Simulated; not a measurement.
The system is KMnF3.

```
Mn K F
1.0
     4.18930    0.00000    0.00000
     0.00000    4.18930    0.00000
     0.00000    0.00000    4.18930
Mn K F
1 1 3
Direct
  0.00000 0.00000 0.00000
  0.50000 0.50000 0.50000
  0.00000 0.00000 0.50000
  0.00000 0.50000 0.00000
  0.50000 0.00000 0.00000
```

Base run:

```yaml
Program: an electronic-structure code
Functional: PBEsol
Potentials_or_basis: all-electron LAPW, scalar-relativistic
Cutoff: 348 eV
Density_cutoff: 1394 eV
Basis_error_allowed: 0.002 eV/atom
k_mesh: 6 × 6 × 6
Occupations: fermi-dirac, width 0.05 eV
Spin: collinear spin, ferromagnetic start
Starting_moments: "[4.0, 0.0, 0.0, 0.0, 0.0] μB"
```

Its results: band gap on the k mesh 1.06 eV, indirect (least direct gap 1.97 eV); pressure -0.4 GPa; net moment 5.00 μB per cell; site moments Mn +4.46; K +0.00; F +0.08 μB.

Question: The run is repeated on the same cell with these changes: functional from PBEsol to LDA. What comes out?

Answer: Band gap on the k mesh 0.88 eV, indirect (least direct gap 1.64 eV); pressure -4.6 GPa; net moment 5.00 μB per cell; site moments Mn +4.44; K +0.00; F +0.09 μB.

LDA binds more tightly than PBEsol, so the same cell stands under less pressure.

Caveats: a cell with one magnetic atom can't hold antiferromagnetic order, which such compounds often take.

Not every run made on this cell is shown here.

Wall times with 5 atoms in the input: LDA band structure, 24 s; PBEsol band structure, 25 s. They ran on 4 threads of Arm Neoverse V1. Launch command: `dft run input.yaml --threads 4 --pin off --max-ram 14336MiB --backend cpu --events-out ev --progress --plain --runs-dir out`. Each time covers all that its run computed. The hosts were shared, so the times are rough. The program was a development build.
